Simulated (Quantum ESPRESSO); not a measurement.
## SiRu under changes of volume

One of the cells (12.399 Å³/atom); the others are scaled copies at fixed shape and fractional positions:

```xyz
2
Lattice="2.9161 0.0000 0.0000 0.0000 2.9161 0.0000 0.0000 0.0000 2.9161" Properties=species:S:1:pos:R:3 pbc="T T T"
Ru    0.0000    0.0000    0.0000
Si    1.4581    1.4581    1.4581
```

The cell comes from a database or a generator and needn't be the stable form of this composition.

```yaml
Program: Quantum ESPRESSO 7.5
Functional: LDA
Potentials_or_basis: GBRV 1.5 LDA
Cutoff: 612 eV
Density_cutoff: 4898 eV
k_mesh: 9 × 9 × 9
Occupations: fermi-dirac, width 0.05 eV
Spin: no spin polarisation
```

```tsv
volume (Å³/atom)	energy over the lowest point (meV/atom)	pressure (GPa)
11.655	17.88	12.4
11.903	3.83	5.5
12.151	0.00	-0.7
12.399	?	?
12.647	18.85	-11.2
12.895	39.65	-15.7
13.143	66.92	-19.6
```

Q: What does the run at 12.399 Å³/atom give?

A: Energy over the lowest point 5.33 meV/atom; pressure -6.3 GPa.

Worked out: A Birch-Murnaghan fit of order 3 (a polynomial in V^(-2/3)) to the other rows has its minimum at 12.13 Å³/atom with B0 = V·E''(V) = 292 GPa and B' = 4.6. It gives 5.35 meV/atom at 12.399 Å³/atom, against the run's 5.33, and -dE/dV = -6.2 GPa, against -6.3.

Energies are extrapolated to zero smearing.

Time and hardware: 7 timed runs behind this (LDA single point; inputs of 2 atoms) needed 4 to 5.1 s of wall time each (median 4.2 s), on 2 MPI ranks of Intel Xeon 6975P-C (Granite Rapids). Launch command: `OMP_NUM_THREADS=1 mpirun -n 2 pw.x -nk 2 -in pw.in > pw.out`. The hosts were shared, so the times are rough.
